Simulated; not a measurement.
LaTe:

```
La Te
1.0
     0.00000    3.21800    3.21800
     3.21800    0.00000    3.21800
     3.21800    3.21800    0.00000
La Te
1 1
Cartesian
  0.0000 0.0000 0.0000
  3.2180 3.2180 3.2180
```

Base run:

- Program: an electronic-structure code
- Functional: BLYP
- Potentials or basis: built-in PAW
- Cutoff: 420 eV (not typed: the program's choice for these potentials)
- k mesh: 7 × 7 × 7
- Occupations: fermi-dirac, width 0.05 eV
- Spin: no spin polarisation

Its results: band gap on the k mesh none (metal or under the smearing width); pressure 5.0 GPa.

Q: The run is repeated on the same cell with these changes: functional from BLYP to PBE; occupations from fermi-dirac, width 0.05 eV to gaussian, width 0.012 eV. What comes out?

A: Band gap on the k mesh none (metal or under the smearing width); pressure 1.4 GPa.

Caveats: spin-orbit coupling is left out, which moves the levels of the heavy elements (some runs); the PAW data sets come from PBE, with cores solved anew for the run's functional, which leaves a small shift of forces and pressure (some runs).

Wall times with 2 atoms in the input: PBE single point, 0.99 s; BLYP band structure, 2.2 s. They ran on 2 threads of Arm Neoverse V2. The times give a sense of scale, and aren't a controlled comparison. The hosts were shared, and the program was a development build.
